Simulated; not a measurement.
A plane-wave DFT run (scalar-relativistic PAW potentials unless the input names others): input and command.

```yaml
crystal:
  lattice:
    - [2.855195, 0.0, 0.0]
    - [0.0, 2.855195, 0.0]
    - [0.0, 0.0, 2.813]
  atoms:
    - { symbol: Be, position: [0.0, 0.0, 0.0] }
    - { symbol: Pd, position: [0.5, 0.5, 0.5] }
basis:
  ecutwfc: 420
kpoints:
  mp_grid: { grid: [16, 16, 16] }
hamiltonian:
  xc: pbe
scf:
  occupations: { method: gaussian, width: 0.15 }
  initial_density: { chi_scale: 0.1 }
  mixing: { algorithm: anderson, beta: 0.5, ndim: 8 }
output:
  forces: true
  eigenvalues: true
  stress: true
```

```bash
dft run input.yaml --threads 1 --pin off --max-ram 1228MiB --backend cpu --events-out ev --progress --plain --runs-dir out
```

Abridged log:
```
Pseudopotentials: kind: paw
Pseudopotential: Be, paw, valence charge 2, recommended cutoff 420 eV (normal)
Pseudopotential: Pd, paw, valence charge 18, recommended cutoff 420 eV (normal)
Functional definition: PBE
Crystal: 2 atoms, lattice volume = 22.932 Å³
Basis set: ecut = 420 eV, 461 PW (Γ), exchange–correlation on 40×40×40 points (8 copies of the dense FFT grid, shifted against one another)
Bands: 14, of which v1, the nominal top of the filled ones, is band 10 counted from 1 (9 counted from 0)
Symmetry: 16 space group operations
Space group: P4/mmm (ITA 123), of the structure as read, at distance tolerance 2.8e-5 Å
k-points: 405 of 4096
Initial density: superposition of atomic densities (chi_scale 0.1, normalization cell, long waves kept (reshape's long-wave potential 0.00 eV rms))
Initial wavefunctions: pseudopotential atomic-orbital guess
Functional: x = pbe(κ = 0.804, μ = 0.21951497), c = pbe(β = 0.06672455)
SCF iter   1: F=—  HF=-7070.118002 eV  |F-HF|=—  |Δ(HF+E_count)|=         —  Δρ=2.30e-1  dr2=1.62e1  ethr=3.10e-3  ⟨swp⟩=5.0  Hψ=30914  notcnv=0
SCF iter   2: F=—  HF=-7066.848541 eV  |F-HF|=—  |Δ(HF+E_count)|=    3.27e0  Δρ=5.17e-2  dr2=2.86e-1  ethr=3.10e-3  ⟨swp⟩=3.1  Hψ=15738  notcnv=0  defer=20  κ⁻¹=1.0e0(r=1)
SCF iter   3: F=—  HF=-7066.769725 eV  |F-HF|=—  |Δ(HF+E_count)|=   7.88e-2  Δρ=1.92e-2  dr2=3.88e-2  ethr=1.43e-3  ⟨swp⟩=3.0  Hψ=13625  notcnv=0  defer=37  κ⁻¹=7.1e-3(r=2)
SCF iter   4: F=—  HF=-7066.771373 eV  |F-HF|=—  |Δ(HF+E_count)|=   1.65e-3  Δρ=2.13e-3  dr2=6.23e-4  ethr=1.94e-4  ⟨swp⟩=2.8  Hψ=10675  notcnv=0  defer=37  κ⁻¹=2.1e-5(r=3)
SCF iter   5: F=—  HF=-7066.772845 eV  |F-HF|=—  |Δ(HF+E_count)|=   1.47e-3  Δρ=4.39e-4  dr2=4.27e-5  ethr=3.12e-6  ⟨swp⟩=2.7  Hψ=9740  notcnv=0  defer=37  κ⁻¹=9.9e-8(r=4)
SCF iter   6: F=—  HF=-7066.772871 eV  |F-HF|=—  |Δ(HF+E_count)|=   2.58e-5  Δρ=4.70e-5  dr2=2.07e-7  ethr=2.14e-7  ⟨swp⟩=2.3  Hψ=7705  notcnv=0  defer=37  κ⁻¹=5.4e-9(r=5)
SCF iter   7: F=-7066.772870 eV  HF=-7066.772870 eV  |F-HF|=6.94e-9  |Δ(HF+E_count)|=   1.19e-7  Δρ=1.08e-5  dr2=6.13e-9  ethr=5.00e-10  ⟨swp⟩=5.3  Hψ=25086  notcnv=0
SCF 1 converged in 7 iterations: F = -7066.772870 eV  dr2 = 6.13e-9
SCF converged after 7 iterations
Stability not checked: this state was not tested for a lower state beside it, because the mixer in use, unlike msr1, does not test its closes by its own steps (another_mixer; see scf.mixing.algorithm and scf.lower_state_search)
Free energy (F): -7066.772870 eV
Harris-Foulkes:  -7066.772870 eV  (|F-HF|=6.94e-9)
Internal energy: -7066.763247 eV  (E = F + TS)
E sigma→0 (E₀):  -7066.768059 eV
Entropy (-TS):   -0.009623 eV (-4.812 meV/atom)
Fermi energy:    16.286764 eV
--- Forces (eV/Å), atoms counted from 1 ---
  atom   1  Be     0.00000000     0.00000000     0.00000000
  atom   2  Pd     0.00000000     0.00000000     0.00000000
--- Stress (GPa, compression-positive) ---
       -2.343751       0.000000       0.000000
        0.000000      -2.343751       0.000000
        0.000000       0.000000      -1.698286
  P = ⅓ Tr σ = -2.1286 GPa (-21.286 kbar)
```

Apart from outputs and empty bands, the input differs from a reference run on usual settings in scf.initial_density.chi_scale: not typed → 0.1; scf.mixing.algorithm: not typed → "anderson"; scf.mixing.beta: not typed → 0.5; scf.mixing.ndim: not typed → 8. The reference, at the same geometry (not necessarily relaxed), gave pressure -2.13 GPa, largest force 0.000 eV/Å, no gap on the mesh. This run converged in 7 SCF iterations (reference: 6) with an energy at zero smearing within 0.01 meV/atom of the reference's, pressure -2.13 GPa, largest force 0.000 eV/Å, no gap on the mesh.

Timing: 3 timed runs behind this (inputs of 2 atoms) took 2 to 4.9 s of wall time each, on one thread (processor not recorded). The program was a development build.
